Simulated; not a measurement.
Set up this calculation, as the native input.

| Property | Result |
| --- | --- |
| Task | band structure |
| Functional | PBEsol |
| Potentials or basis | all-electron LAPW, scalar-relativistic |
| Cutoff | 397 eV (chosen from the basis error) |
| Basis error allowed | 0.002 eV/atom |
| k mesh | 7 × 7 × 7 |
| Occupations | fermi-dirac, width 0.05 eV |
| Spin | no spin polarisation |

The system is HfPbO3.

```
Pb Hf O
1.0
     4.15548    0.00000    0.00000
     0.00000    4.15548    0.00000
     0.00000    0.00000    4.15548
Pb Hf O
1 1 3
Cartesian
  0.0000 0.0000 0.0000
  2.0777 2.0777 2.0777
  2.0777 2.0777 0.0000
  2.0777 0.0000 2.0777
  0.0000 2.0777 2.0777
```

The cell comes from a database or a generator and needn't be the stable form of this composition.

These files were run (other wordings do the same):

input.yaml

```yaml
crystal:
  lattice:
    - [4.155481, 0.0, 0.0]
    - [0.0, 4.155481, 0.0]
    - [0.0, 0.0, 4.155481]
  atoms:
    - { symbol: Pb, position: [0.0, 0.0, 0.0] }
    - { symbol: Hf, position: [0.5, 0.5, 0.5] }
    - { symbol: O, position: [0.5, 0.5, 0.0] }
    - { symbol: O, position: [0.5, 0.0, 0.5] }
    - { symbol: O, position: [0.0, 0.5, 0.5] }
kpoints:
  mp_grid: { grid: [7, 7, 7] }
  band_path:
    path:
      - [0.0, 0.0, 0.0]
      - [0.0, 0.5, 0.0]
      - [0.5, 0.5, 0.0]
      - [0.0, 0.0, 0.0]
      - [0.5, 0.5, 0.5]
      - [0.0, 0.5, 0.0]
    npoints: 12
scf:
  occupations: { method: fermi_dirac, width: 0.05 }
hamiltonian:
  xc: pbesol
  pseudopotentials: { kind: all_electron, lapw: { basis_error: 0.002 } }
output:
  forces: true
  stress: true
  eigenvalues: true
```

Potentials or basis: all-electron LAPW, scalar-relativistic.

Run with:

```bash
$ dft run input.yaml --threads 4 --pin off --max-ram 12288MiB --backend cpu --events-out ev --progress --plain --runs-dir out
```

Results of the run:

- Pressure: -4.4 GPa
- Band gap on the k mesh: 2.62 eV, indirect (least direct gap 2.73 eV)
- Band gap along the path: 2.32 eV, indirect (least direct gap 2.36 eV)

Caveat: spin-orbit coupling is left out, which as a rule narrows the gap of such compounds by several tenths of an eV; the mesh misses the band edges, which the band path finds closer together.

It took 24 s on 4 threads of Arm Neoverse V2 (shared host), peak memory 0.66 GiB.
